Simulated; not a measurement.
## Sb, A7 rhombohedral: geometry optimisation

Theory: DFT, PBEsol, plane waves (420 eV) with PAW, scalar-relativistic. (PAW data from PBE, frozen cores regenerated.)

k-point mesh 9×9×9, Fermi-Dirac smearing 0.1 eV, no spin polarisation. Cell and atoms relax.

Starting structure:

```
Sb
1.0
     2.15410    1.24367    3.75802
    -2.15410    1.24367    3.75802
     0.00000   -2.48734    3.75802
Sb
2
Direct
  0.23300 0.23300 0.23300
  0.76700 0.76700 0.76700
```

What cell does the relaxation end in?

R-3m with a = 4.317 Å, c = 11.091 Å (c/a = 2.569); 29.84 Å³ per atom against 30.20 at the start (-1.2 %).

How much energy does the relaxation gain?

3.1 meV per atom.

Path of the relaxation (the plane waves are chosen anew near the end, which can shift the energy a little):

| step | E − E(final) (meV/atom) | V (Å³/atom) | P (GPa) | max force (eV/Å) |
| --- | --- | --- | --- | --- |
| 0 | 3.06 | 30.203 | 0.19 | 0.193 |
| 1 | 1.26 | 30.128 | -0.60 | 0.095 |
| 2 | 0.10 | 29.929 | -0.12 | 0.013 |
| 3 | -0.09 | 29.839 | 0.01 | 0.007 |
| 4 | 0.00 | 29.839 | 0.01 | 0.007 |

A run of the PBEsol relaxation behind this (2 atoms in its input) needed 7.5 s (wall time) on 4 threads (processor not recorded). The program was a development build.
